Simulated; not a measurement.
## Al$_{3}$Cu: moving Al off its site

Al$_{3}$Cu, Pm-3m, a = 3.892 Å. The structure is a Materials Project entry; whether it is the stable form wasn't checked. The program: PBEsol, PAW, 420 eV, Γ-centred 12×12×12 mesh on 4 atoms, Gaussian smearing 0.15 eV; no spin polarisation.

```
Al Cu
1.0
     3.89235    0.00000    0.00000
     0.00000    3.89235    0.00000
     0.00000    0.00000    3.89235
Al Cu
3 1
Direct
  0.00000 0.50000 0.50000
  0.50000 0.00000 0.50000
  0.50000 0.50000 0.00000
  0.00000 0.00000 0.00000
```

Atom 1 (Al) moves by x along the unit vector (0.000, 0.000, 1.000), with its periodic images; all else is held. y is the free energy of the cell over the start, F the force along the path summed over the moved atoms. Symmetry makes y even in x.

```tsv
x (Å)	y (meV)	F (eV/Å)
-0.200	?	?
-0.100	23.8	0.48
0.000	0.0	0.00
0.025	1.5	-0.12
0.050	5.9	-0.24
0.075	13.4	-0.36
0.125	37.2	-0.60
0.150	53.6	-0.72
0.175	73.1	-0.84
```

Problem. Fit y = c2 x² + c4 x⁴ to the energies of the other rows, give the force constant, and predict energy and force of the missing row.

Solution. Least squares on the rows shown. y = 2375 x² + 386.6 x⁴. The force constant is 2 c2 = 4.75 eV/Å² (for all images moving together, not for a lone atom). The force −dy/dx at the missing row is 0.96 eV/Å (computed 0.97). At x = -0.200 the fit asked for gives 95.6 meV. The run gave 95.7 meV, so the fit is 0.1 meV too low, a small miss on the scale of the series.

Cost: 9 runs of about 1.8 core-minutes in all, on AMD EPYC 9R45 (Zen 5) (shared hosts).